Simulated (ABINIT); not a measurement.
Wanted: the native input for an ABINIT 10.8.3 (patched build) run.

* Task: equation of state
* Functional: LDA
* Potentials or basis: JTH PAW LDA v2.0
* Cutoff: 599 eV
* k mesh: 7 × 7 × 7
* Occupations: fermi-dirac, width 0.05 eV
* Spin: no spin polarisation
* Fine-grid cutoff: 1197.3 eV

Crystal: Sn2Ir.

```
Ir Sn
1.0
     0.00000    3.16900    3.16900
     3.16900    0.00000    3.16900
     3.16900    3.16900    0.00000
Ir Sn
1 2
Direct
  0.00000 0.00000 0.00000
  0.75000 0.75000 0.75000
  0.25000 0.25000 0.25000
```

The input as run:

run.abi

```
# Datasets: one volume each
ndtset 7
getwfk -1
scalecart1 3*0.9795861087
scalecart2 3*0.9864848297
scalecart3 3*0.9932883884
scalecart4 3*1.0000000000
scalecart5 3*1.0066227096
scalecart6 3*1.0131594038
scalecart7 3*1.0196128224

# Pseudopotentials
pp_dirpath "./"
pseudos "Ir.LDA_PW-JTH.xml, Sn.LDA_PW-JTH.xml"

# Structure
acell 8.469077441 8.469077441 8.469077441
rprim
     0.0000000000     0.7071067812     0.7071067812
     0.7071067812     0.0000000000     0.7071067812
     0.7071067812     0.7071067812     0.0000000000
ntypat 2
znucl 77 50
natom 3
typat 1 2 2
xred
     0.0000000000     0.0000000000     0.0000000000
     0.7500000000     0.7500000000     0.7500000000
     0.2500000000     0.2500000000     0.2500000000

# Plane-wave basis
ecut 598.650497 eV
pawecutdg 44.0

# k points
kptopt 1
ngkpt 7 7 7
nshiftk 1
shiftk 0.0 0.0 0.0

# Exchange and correlation
ixc 7

# Bands and occupations
nband 26
occopt 3
tsmear 0.05 eV

# SCF cycle
nstep 100
tolvrs 1.0e-9

# Output
iomode 3
prtwf 1
prtden 0
prteig 0
prtebands 0
```

Potentials or basis: JTH PAW LDA v2.0.

Command:

```sh
$ abinit run.abi > log 2>&1
```

Results of the run:

| Item | Value |
| --- | --- |
| Equilibrium volume | 20.81 Å³/atom |
| Bulk modulus | 133 GPa |
| Pressure derivative of the bulk modulus | 5.8 |

Caveat: pressures at fixed basis lie under the slope of the energies.

Run time: 5.7 min on 1 thread of Arm Neoverse V1, on a shared host, peak memory 0.17 GiB.
